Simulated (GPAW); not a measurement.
Crystal: AlNi.

```
Ni Al
1.0
     2.88100    0.00000    0.00000
     0.00000    2.88100    0.00000
     0.00000    0.00000    2.88100
Ni Al
1 1
Direct
  0.50000 0.50000 0.50000
  0.00000 0.00000 0.00000
```

| Property | Result |
| --- | --- |
| Program | GPAW 26.7.0 |
| Task | relaxation of cell and atoms |
| Functional | PBEsol |
| Dispersion | D3(BJ) |
| Potentials or basis | PAW data sets generated in the run's folder for this functional |
| Cutoff | 600 eV |
| Basis | pw |
| k mesh | 9 × 9 × 9 |
| Occupations | fermi-dirac, width 0.05 eV |
| Spin | collinear spin, ferromagnetic start |
| Starting moments | [1.0, 0.0] μB |

At the start: pressure -7.7 GPa; volume 11.96 Å³/atom.

Question: Where does the relaxation end?

Answer: Over 4 steps the energy falls by 13.2 meV/atom and the volume is 11.43 Å³/atom (-4.4 %); space group Pm-3m (No. 221, to 0.05 Å); moment 0.00 μB per cell.

The path:
```tsv
step	energy change (eV)	largest force (eV/Å)	pressure (GPa)	volume (Å³)
1	0.0000	0.0000	-7.68	23.91
2	-0.0123	0.0000	-5.74	23.62
3	-0.0263	0.0000	0.36	22.82
4	-0.0263	0.0000	-0.01	22.86
```

Final structure:
```xyz
2
Lattice="2.8381 0.0000 0.0000 0.0000 2.8381 0.0000 0.0000 0.0000 2.8381" Properties=species:S:1:pos:R:3 pbc="T T T"
Ni    1.4191    1.4191    1.4191
Al    0.0000    0.0000    0.0000
```

Caveat: each step starts from the last one's moments, so a moment once lost doesn't come back; the stock nickel data set gives pressures a few GPa off other programs; the real-space grid changes only in steps as the cell moves; pairwise dispersion overbinds metals, which lowers pressure and volume.

The PBEsol+D3(BJ) cell relaxation behind this (2 atoms in its input) needed 1.8 min (wall time) on one thread of Arm Neoverse V1. The host was shared with other jobs.
